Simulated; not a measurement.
# BaSi2: what changed settings do, part 2 of 2

Aim: change settings of a sound input for BaSi2 at random, sound and unsound, see how each run ends, and step back from each failure until it runs.

DFT PBE, scalar-relativistic, plane waves, PAW for the reference; the trials change it, as their inputs show.

These settings were drawn at random to show what each does; none of the numbers is a converged property of the crystal.

The input of step 2, to which the differences refer:

```yaml
crystal:
  lattice:
    - [4.0469979176, 0.0, 0.0]
    - [-2.0234989588, 3.5048030057, 0.0]
    - [0.0, 0.0, 5.33]
  atoms:
    - { symbol: Ba, position: [0.0, 0.0, 0.0] }
    - { symbol: Si, position: [0.3333333333, 0.6666666667, 0.432] }
    - { symbol: Si, position: [0.6666666667, 0.3333333333, 0.568] }
basis:
  ecutwfc: 420
kpoints:
  mp_grid: { grid: [6, 6, 4] }
hamiltonian:
  xc: pbe
scf:
  occupations: { method: gaussian, width: 0.1 }
output:
  forces: true
  stress: true
  eigenvalues: true
```

## Step 6: Trial 4

input.yaml, as its differences from that of step 2:

```diff
@@ -14,5 +14,7 @@
 hamiltonian:
-  xc: pbe
+  xc: blyp
 scf:
-  occupations: { method: gaussian, width: 0.1 }
+  occupations: { method: tetrahedron }
+  n_extra_bands: 0
+  max_iter: 94
 output:
```

The run is started by

```sh
dft run input.yaml --threads 1 --pin off --max-ram 1331MiB --backend cpu --events-out ev --progress --plain --runs-dir out
```

Standard output:

```text
Error: inconsistent input (scf.n_extra_bands, scf.occupations.method): n_bands = 9 leaves no empty band above the 9 bands per channel that the deck's 18 electrons occupy, and the occupations search for the Fermi level (a smearing at a finite width, or tetrahedra): a level found among occupied bands alone can fill a metal as an insulator; raise scf.n_extra_bands until at least 10 bands are solved (omitted, it auto-derives to 13) (see scf.n_extra_bands in the input reference)
```

Wall time 0.37 s (1 thread, shared host); peak memory 0.09 GiB.

The program refuses the input.

## Step 7: Trial 4, with the band count set back

input.yaml, as its differences from that of step 6:

```diff
@@ -17,3 +17,2 @@
   occupations: { method: tetrahedron }
-  n_extra_bands: 0
   max_iter: 94
```

The run is started by

```sh
dft run input.yaml --threads 1 --pin off --max-ram 1331MiB --backend cpu --events-out ev --progress --plain --runs-dir out
```

Standard output, cut to the lines that bear on the results:

```text
Warning: output.forces, output.stress, relax.cell or npt_langevin: where a Kohn–Sham band that disperses or a degenerate level is filled in part under the method tetrahedron, the forces or the stress that this run publishes need not agree with its energy (scf.occupations.method in the [...]
Warning: RAYON_NUM_THREADS=1 ignored (pool sized by the plan → 1); use --threads N
[...]
Pseudopotentials: kind: paw
Pseudopotential: Ba, paw, valence charge 10, recommended cutoff 420 eV (normal), Ba.paw
Pseudopotential: Si, paw, valence charge 4, recommended cutoff 420 eV (normal), Si.paw
Functional definition: BLYP
[...]
Crystal: 3 atoms, lattice volume = 75.600 Å³
Basis set: ecut = 420 eV, 1457 PW (Γ), exchange–correlation on 60×60×72 points (8 copies of the dense FFT grid, shifted against one another)
Bands: 13, of which v1, the nominal top of the filled ones, is band 9 counted from 1 (8 counted from 0)
Symmetry: 12 space group operations
Space group: P-3m1 (ITA 164), of the structure as read, at distance tolerance 4.2e-5 Å
k-points: 24 of 144
[...]
SCF iter   6: F=-7248.078580 eV  HF=-7248.078580 eV  |F-HF|=3.14e-8  |Δ(HF+E_count)|=   5.95e-6  Δρ=6.98e-6  dr2=5.12e-8  ethr=5.56e-10  ⟨swp⟩=3.5  Hψ=1411  notcnv=0
[...]
SCF converged after 6 iterations
Stability not checked: this state was not tested for a lower state beside it, because cold or Methfessel-Paxton smearing, or corrected tetrahedra, fill the levels in a way that the test cannot read (fill_not_monotonic; see scf.lower_state_search)
Free energy (F): -7248.078580 eV
[...]
E sigma→0 (E₀):  -7248.078580 eV
Entropy (-TS):   0.000003 eV (0.001 meV/atom)
Fermi energy:    9.431562 eV
[...]
--- Forces (eV/Å), atoms counted from 1 ---
  atom   1  Ba    -0.00000000    -0.00000000     0.00000000
  atom   2  Si     0.00000000    -0.00000000    -0.15764223
  atom   3  Si     0.00000000     0.00000000     0.15764223
[...]
--- Stress (GPa, compression-positive) ---
        4.498386      -0.000000      -0.000000
       -0.000000       4.498386       0.000000
       -0.000000       0.000000       4.548049
  P = ⅓ Tr σ = 4.5149 GPa (45.149 kbar)
--- Band table (eV; the first three rows and the last of 24) ---
  k-point 0: bands = ["-18.6651", "-4.1101", "-3.4760", "-3.4760", "-1.5567", "6.3429", "7.6131", "7.6131", "8.2870", "9.7048", "11.4621", "11.4621", "12.6956"]
[...]
```

It took 4.4 s on 1 thread of an x86-64 CPU, shared host; peak memory 0.35 GiB.

The run converges in 6 SCF iterations on 24 irreducible k-points: pressure 4.51 GPa, largest force 0.158 eV/Å, no gap on the mesh. It warns that forces and stress under tetrahedra may miss the energy's slope. Forces of this functional on these PAW sets can be off by 10 %.

## Step 8: Trial 5

input.yaml

```yaml
crystal:
  lattice:
    - [4.0469979176, 0.0, 0.0]
    - [-2.0234989588, 3.5048030057, 0.0]
    - [0.0, 0.0, 5.33]
  atoms:
    - { symbol: Ba, position: [0.0, 0.0, 0.0] }
    - { symbol: Si, position: [0.3333333333, 0.6666666667, 0.432] }
    - { symbol: Si, position: [0.6666666667, 0.3333333333, 0.568], spin: 2.0 }
basis:
  ecutwfc: 420
  ecutrho_ratio: 8
kpoints:
  mp_grid: { kspacing: 0.82 }
hamiltonian:
  xc: pbe
scf:
  occupations: { method: tetrahedron_uncorrected }
  lower_state_search: "off"
  max_iter: 80
  convergence: { dr2_threshold: "1e-10 eV" }
output:
  forces: true
  stress: true
  eigenvalues: true
  populations: true
magnetization:
  spin_polarized: true
  magnetic_field: 1
```

The run is started by

```sh
dft run input.yaml --threads 1 --pin off --max-ram 1331MiB --backend cpu --events-out ev --progress --plain --runs-dir out
```

Standard output, cut to the lines that bear on the results:

```text
Warning: RAYON_NUM_THREADS=1 ignored (pool sized by the plan → 1); use --threads N
band count auto-derived: 16 (N_el = 18.0; filled up to band 9; 14 by the electrons, moments and atoms)
[...]
Pseudopotentials: kind: paw
Pseudopotential: Ba, paw, valence charge 10, recommended cutoff 420 eV (normal), Ba.paw
Pseudopotential: Si, paw, valence charge 4, recommended cutoff 420 eV (normal), Si.paw
Functional definition: PBE
[...]
Crystal: 3 atoms, lattice volume = 75.600 Å³
Basis set: ecut = 420 eV, 1457 PW (Γ), exchange–correlation on 80×80×108 points (8 copies of the dense FFT grid, shifted against one another)
Bands: 16, of which v1, the nominal top of the filled ones, is band 9 counted from 1 (8 counted from 0)
Symmetry: 6 space group operations
Space group: P3m1 (ITA 156), of the structure as read, at distance tolerance 4.2e-5 Å
Magnetic group: BNS 156.49 (UNI 1279), of the structure as read, at distance tolerance 4.2e-5 Å
k-points: 6 of 18 (time reversal used)
[...]
Starting moments: Σ|m| = 2 μB on 1 of 3 sites
[...]
WARN: the starting moments were not kept: the SCF closed with an absolute magnetisation of 1.0e-5 μB, where they sum to 2 μB in size (1 site). That is at most 0.1 of that sum. Measured as dr2_m measures the in/out step, that magnetisation stands 7.9e-12 eV from none, at or under the [...]
Per-site moments (μB) at R_I (Å): [(6.441009078932189e-7, 1.3531747940906986), (1.8423706365154572e-6, 1.009137929073823), (1.8422720806867155e-6, 1.009137929073823)]
Free energy (F): -7222.114917 eV
[...]
E sigma→0 (E₀):  -7222.114917 eV
Fermi energy:    9.264714 eV
[...]
--- Forces (eV/Å), atoms counted from 1 ---
  atom   1  Ba    -0.00000000     0.00000000    -0.00000000
  atom   2  Si     0.00000000     0.00000000     0.78897533
  atom   3  Si    -0.00000000    -0.00000000    -0.78897533
[...]
--- Stress (GPa, compression-positive) ---
        3.520675      -0.000000      -0.000000
       -0.000000       3.520675       0.000000
       -0.000000       0.000000      -2.496859
  P = ⅓ Tr σ = 1.5148 GPa (15.148 kbar)
--- Band table (eV; the first three rows and the last of 12) ---
  k-point 0 ↑: bands = ["-18.9860", "-4.4877", "-3.8368", "-3.8368", "-1.9560", "5.8534", "7.2364", "7.2364", "7.6152", "9.3411", "10.9851", "10.9851", "12.2109", "12.2109", "12.4391", "12.9355"]
[...]
--- Löwdin populations: 3 sites ---
  site symbol       q [e]    m [muB]
     0     Ba      8.3056     0.0000
     1     Si      4.5615     0.0000
     2     Si      4.5615     0.0000
  spilling = 0.031747 (of n_electrons = 18.000000)
```

Run time: 13 s. Hardware: 1 thread of an x86-64 CPU, shared host; peak memory 0.4 GiB.

The run converges in 20 SCF iterations on 6 irreducible k-points: pressure 1.51 GPa, largest force 0.789 eV/Å, no gap on the mesh, cell moment 0.00 μB. It warns that the starting moments were lost.

## Step 9: Trial 6

input.yaml, as its differences from that of step 2:

```diff
@@ -15,2 +15,3 @@
   xc: pbe
+  dispersion: d3bjatm
 scf:
```

The run is started by

```sh
dft run input.yaml --threads 1 --pin off --max-ram 1331MiB --backend cpu --events-out ev --progress --plain --runs-dir out
```

Standard output, cut to the lines that bear on the results:

```text
Warning: RAYON_NUM_THREADS=1 ignored (pool sized by the plan → 1); use --threads N
[...]
Pseudopotentials: kind: paw
Pseudopotential: Ba, paw, valence charge 10, recommended cutoff 420 eV (normal), Ba.paw
Pseudopotential: Si, paw, valence charge 4, recommended cutoff 420 eV (normal), Si.paw
Functional definition: PBE
[...]
Crystal: 3 atoms, lattice volume = 75.600 Å³
Basis set: ecut = 420 eV, 1457 PW (Γ), exchange–correlation on 60×60×72 points (8 copies of the dense FFT grid, shifted against one another)
Bands: 13, of which v1, the nominal top of the filled ones, is band 9 counted from 1 (8 counted from 0)
Symmetry: 12 space group operations
Space group: P-3m1 (ITA 164), of the structure as read, at distance tolerance 4.2e-5 Å
k-points: 24 of 144
[...]
SCF iter   1: F=—  HF=-7223.217531 eV  |F-HF|=—  |Δ(HF+E_count)|=         —  Δρ=2.35e-3  dr2=4.95e-3  ethr=1.77e-3  ⟨swp⟩=6.5  Hψ=2204  notcnv=0
[...]
SCF iter   6: F=-7223.216458 eV  HF=-7223.216458 eV  |F-HF|=1.47e-9  |Δ(HF+E_count)|=   2.08e-8  Δρ=4.09e-6  dr2=1.98e-8  ethr=5.56e-10  ⟨swp⟩=5.2  Hψ=1601  notcnv=0
[...]
SCF converged after 6 iterations
Free energy (F): -7223.216458 eV
[...]
E sigma→0 (E₀):  -7223.212484 eV
Entropy (-TS):   -0.007948 eV (-2.649 meV/atom)
Fermi energy:    8.762885 eV
[...]
--- Forces (eV/Å), atoms counted from 1 ---
  atom   1  Ba     0.00000000     0.00000000     0.00000000
  atom   2  Si     0.00000000    -0.00000000     0.21366114
  atom   3  Si    -0.00000000     0.00000000    -0.21366114
[...]
--- Stress (GPa, compression-positive) ---
       -0.858901      -0.000000      -0.000000
        0.000000      -0.858901      -0.000000
       -0.000000       0.000000      -1.478650
  P = ⅓ Tr σ = -1.0655 GPa (-10.655 kbar)
--- Band table (eV; the first three rows and the last of 24) ---
  k-point 0: bands = ["-18.9213", "-4.4324", "-3.7746", "-3.7746", "-2.0355", "5.8841", "7.1591", "7.1591", "7.6802", "9.2617", "10.9124", "10.9124", "12.2536"]
[...]
```

Wall time 4 s (1 thread of an x86-64 CPU, shared host); peak memory 0.35 GiB.

The run converges in 6 SCF iterations on 24 irreducible k-points: pressure -1.07 GPa, largest force 0.214 eV/Å, no gap on the mesh.

## Step 10: The trials side by side

What follows sums up all 2 parts.

```
trial                                                                            keys drawn  first outcome        set back  last run, energy against the reference (per atom)  its CPU time
    1  the structure, the dispersion correction, the wavefunction cutoff, the spin settings      converged            none                                                n/a          14 s
    2                                      the k-points, the occupations, the spin settings      converged            none                                            263 meV         4.2 s
    3                  the wavefunction cutoff, the k-points, the mixing, the outputs asked      converged            none                                            479 meV         1.1 s
    4                                       the band count, the occupations, the functional        refused  the band count                                                n/a           4 s
    5  the SCF limits, the k-points, the occupations, the density cutoff, the spin settings      converged            none                                                n/a          12 s
    6                                                             the dispersion correction      converged            none                                                n/a         3.7 s
```

Of the 6 drawn inputs in this table 5 converged at once. Energies (at zero smearing) are compared only where functional, U, dispersion, potentials, charge, fields and number of atoms are the reference's. These settings were drawn at random to show what each does; none of the numbers is a converged property of the crystal.
